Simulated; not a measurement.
**PbS with hydrogen replacing S: Gradients around a point defect**

Defect: hydrogen replacing S, cell charge +1, 54 atoms; a supercell of PbS (rock salt type, Fm-3m) built from a COD entry (the entry's cell lengths or inner coordinates differ somewhat from later room-temperature determinations), with all atoms left at the host's positions.

```cif
data_HPb27S26
_symmetry_space_group_name_H-M 'Fm-3m'
_symmetry_Int_Tables_number 225
_cell_length_a 17.7945
_cell_length_b 17.7945
_cell_length_c 17.7945
_cell_angle_alpha 90.000
_cell_angle_beta 90.000
_cell_angle_gamma 90.000
loop_
_atom_site_label
_atom_site_type_symbol
_atom_site_symmetry_multiplicity
_atom_site_Wyckoff_symbol
_atom_site_fract_x
_atom_site_fract_y
_atom_site_fract_z
Pb1 Pb 32 f 0.3333 0.8333 0.8333
Pb2 Pb 24 e 0.5000 0.0000 0.8333
Pb6 Pb 48 h 0.8333 0.1667 0.0000
Pb27 Pb 4 a 0.0000 0.5000 0.5000
H H 4 b 0.5000 0.0000 0.0000
S29 S 48 i 0.6667 0.1667 0.0000
S32 S 32 f 0.8333 0.1667 0.1667
S42 S 24 e 0.0000 0.5000 0.3333
```

One atom of each set is listed; the run and its k-mesh use a cell of 54 atoms with edges of 12.58, 12.58, 12.58 Å.

All values are calculated (DFT, PBE, plane waves and PAW, scalar-relativistic, 420 eV cutoff, Γ-centred 2×2×2 k-points, Fermi–Dirac smearing 0.01 eV, cell charge +1), not measured.

Conventions: |V_zz| ≥ |V_yy| ≥ |V_xx|, η = (V_xx − V_yy)/V_zz, C_Q = eQV_zz/h.

Moments used: Q(2H) = 2.858 mb; Q(33S) = -69.40 mb. A dash for C_Q marks nuclei without such a moment.

Q: List the sites by distance from the defect with their parameters.

A: The run is not spin-polarised.

```tsv
site	atoms alike	distance (Å)	to the next image (Å)	V_zz (10²¹ V/m²)	η	C_Q (MHz)
H	1	0.00	12.58	0.00	–	0
Pb2	6	2.97	10.69	12.30	0.00	–
S29	12	4.19	8.39	0.60	0.87	-1.01
Pb1	8	5.14	8.90	0.008	0.00	–
S42	6	5.93	9.38	1.34	0.00	-2.25
Pb6	12	6.63	6.63	-2.07	0.22	–
S32	8	7.26	7.26	0.027	0.00	-0.046
Pb27	1	8.90	8.90	0.00	–	–
```

In the pure host every site is cubic and has no gradient, so all of these come from the defect and its images; values under about 0.05 can also be numerical noise.

The impurity has 6 Pb at 2.97 Å.

The defect repeats with the cell of 54 atoms, so it feels its images. Pb6, S32 and Pb27 lie about as near to a second image as to the first, so V_zz and η there (zeros too) aren't those beside a lone defect. A uniform background compensates the cell's charge. Spin–orbit coupling is left out, which by the program's warning shifts gradients at and beside heavy atoms such as Pb by some per cent, and by up to a factor of two. With a gap of 0.5 eV on this mesh, small gradients can still move by 0.1 × 10²¹ V/m² or more as the k-mesh gets denser. The neighbours have not yet relaxed around the defect (largest force 0.22 eV/Å), so a real crystal will differ. Where η is near 1 the sign of V_zz means little.

Cost: a run of the calculation behind this (54 atoms in its input) took 43 s (wall time) on 4 threads of Arm Neoverse V2, with a peak memory of 6.2 GiB. The command was `dft run input.yaml --threads 4 --pin off --max-ram 8192MiB --backend cpu --events-out ev --progress --plain --runs-dir out`. The machine was shared, so the time is rough. The program was a development build.
